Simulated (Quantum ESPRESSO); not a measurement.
CuO: band structure with PBEsol

CuO:

```xyz
4
Lattice="2.3446 -1.7134 0.0000 2.3446 1.7134 0.0000 -0.8605 0.0000 5.0594" Properties=species:S:1:pos:R:3 pbc="T T T"
Cu    1.1723    0.8457    0.0000
Cu    0.7420   -0.8457    2.5297
O     2.0724   -0.2841    1.2836
O     1.6421    0.2841    3.8133
```

- Program: Quantum ESPRESSO 7.5
- Task: band structure
- Functional: PBEsol
- Potentials or basis: GBRV 1.5 PBEsol
- Cutoff: 762 eV
- Density cutoff: 6095 eV
- k mesh: 10 × 10 × 5
- Occupations: fermi-dirac, width 0.05 eV
- Spin: no spin polarisation
- Mixing beta: 0.5
- Most SCF iterations: 120
- SCF threshold: 8e-10 Ry

```json
{"Pressure": "-2.2 GPa", "Largest force": "0.763 eV/Å", "Band gap on the k mesh": "none (metal or under the smearing width)"}
```

Forces on the atoms (eV/Å):
```
Cu  -0.616  0.333  0.236
Cu  -0.616 -0.333  0.236
O    0.616  0.383 -0.236
O    0.616 -0.383 -0.236
```

Stress tensor (GPa, compression positive):
```
-2.60  0.00 -1.29
 0.00 -0.26  0.00
-1.29  0.00 -3.68
```

Levels at the corners of the path, in eV from the Fermi level:
```tsv
point	band 21	band 22	band 23	band 24	band 25	band 26	band 27	band 28	band 29	band 30
Γ	-2.36	-2.25	-2.16	-1.68	0.21	0.93	1.59	5.82	8.02	13.12
Y	-2.16	-2.15	-1.65	-1.24	-0.67	1.08	3.16	6.86	8.36	9.84
F	-1.94	-1.87	-1.35	-1.34	-0.66	0.20	4.06	5.97	8.52	9.34
L	-1.69	-1.69	-1.32	-1.32	-0.40	-0.40	5.03	5.03	8.83	8.83
I	-1.83	-1.83	-1.51	-1.51	-0.28	-0.28	5.69	5.69	8.92	8.92
I1	-1.83	-1.83	-1.51	-1.51	-0.28	-0.28	5.69	5.69	8.92	8.92
Z	-2.27	-2.27	-1.51	-1.51	0.25	0.25	3.80	3.80	11.48	11.48
F1	-1.94	-1.87	-1.35	-1.34	-0.66	0.20	4.06	5.97	8.52	9.34
Y	-2.16	-2.15	-1.65	-1.24	-0.67	1.08	3.16	6.86	8.36	9.84
X1	-2.09	-2.03	-1.42	-1.34	-1.31	0.90	4.70	7.01	7.50	9.68
X	-2.09	-2.03	-1.42	-1.34	-1.31	0.90	4.70	7.01	7.50	9.68
Γ	-2.36	-2.25	-2.16	-1.68	0.21	0.93	1.59	5.82	8.02	13.12
N	-2.08	-1.62	-1.52	-1.42	-0.03	0.29	4.70	6.12	6.81	10.91
M	-2.23	-2.18	-1.74	-1.63	-0.09	0.74	4.95	6.38	7.88	8.38
Γ	-2.36	-2.25	-2.16	-1.68	0.21	0.93	1.59	5.82	8.02	13.12
```

Wall time 4.2 min on 1 thread of Arm Neoverse V1, on a shared host, peak memory 0.32 GiB.

Caveat: the run has no spin polarisation; semilocal functionals often make such compounds metallic where correlation or magnetic order opens a gap, which also shifts bond lengths. With open d or f shells a metallic result of PBEsol can be an artefact of self-interaction; +U or a hybrid may open a gap.
